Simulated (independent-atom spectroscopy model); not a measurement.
Tl₂SnHgTe₄: photoelectron survey

Material: Tl₂SnHgTe₄, density 8.151 g/cm³ (from a cell in the Crystallography Open Database). Peak areas are calculated for a homogeneous solid (computed cross sections, dipole angular factors, TPP-2M paths, tabulated binding energies of the elements, no chemical shifts). The TPP-2M gap parameter is set to 0, which shortens the paths if the solid is an insulator. At this photon energy non-dipole terms are ignored and TPP-2M is extrapolated. Listed are full shells bound by more than 14 eV, with kinetic energy above 150 eV and area above 1 % of the strongest (a doublet is listed only if both partners pass the cuts on binding and kinetic energy, and then whole if its stronger partner passes 1 %); Auger lines and the 2s levels of N, O and F are left out, and shallow levels are bands in real solids.

Input settings:

```yaml
task: "xps"
elements: ["Tl", "Sn", "Hg", "Te"]
counts: [2, 1, 1, 4]
density: 8.151   # g/cm^3
photon_energy: 5414.7   # eV
source_analyser_angle: 54.7   # deg
valence_electrons: 46
tpp_gap_parameter: 0.0   # eV
```

Conditions: photon energy 5414.7 eV, 54.7° between source and analyser.

```
binding energy (eV)  assignment  relative intensity
               40.4    Te 4d5/2                 3.2
               41.9    Te 4d3/2                 2.3
               64.5    Hg 5p3/2                 2.1
               73.5    Tl 5p3/2                 4.4
               83.1    Hg 5p1/2                 1.1
               83.6       Sn 4p                 3.0
               94.6    Tl 5p1/2                 2.4
               99.9    Hg 4f7/2                 2.1
              103.3       Te 4p                14.5
              104.0    Hg 4f5/2                 1.7
              117.8    Tl 4f7/2                 4.7
              122.2    Tl 4f5/2                 3.8
              127.0       Hg 5s                 1.1
              136.0       Tl 5s                 2.2
              137.1       Sn 4s                 1.3
              169.4       Te 4s                 6.1
              358.8    Hg 4d5/2                11.1
              378.2    Hg 4d3/2                 8.2
              385.0    Tl 4d5/2                23.5
              405.7    Tl 4d3/2                17.5
              484.9    Sn 3d5/2                 4.0
              493.2    Sn 3d3/2                 2.8
              573.0    Te 3d5/2                20.1
              576.6    Hg 4p3/2                10.8
              583.4    Te 3d3/2                14.4
              609.5    Tl 4p3/2                22.4
              680.2    Hg 4p1/2                 5.6
              714.6    Sn 3p3/2                 9.8
              720.5    Tl 4p1/2                11.5
              756.5    Sn 3p1/2                 5.4
              802.2       Hg 4s                 4.4
              820.8    Te 3p3/2                44.6
              846.2       Tl 4s                 9.0
              870.8    Te 3p1/2                24.5
              884.7       Sn 3s                 5.6
             1006.0       Te 3s                24.2
             2295.0    Hg 3d5/2                41.4
             2385.0    Hg 3d3/2                29.9
             2389.0    Tl 3d5/2                85.9
             2485.0    Tl 3d3/2                62.0
             2847.0    Hg 3p3/2                27.0
             2957.0    Tl 3p3/2                53.9
             3279.0    Hg 3p1/2                11.4
             3416.0    Tl 3p1/2                22.0
             3562.0       Hg 3s                 7.0
             3704.0       Tl 3s                13.3
             3929.0    Sn 2p3/2                27.6
             4156.0    Sn 2p1/2                13.5
             4341.0    Te 2p3/2               100.0
             4465.0       Sn 2s                 7.4
             4612.0    Te 2p1/2                45.0
             4939.0       Te 2s                19.1
```
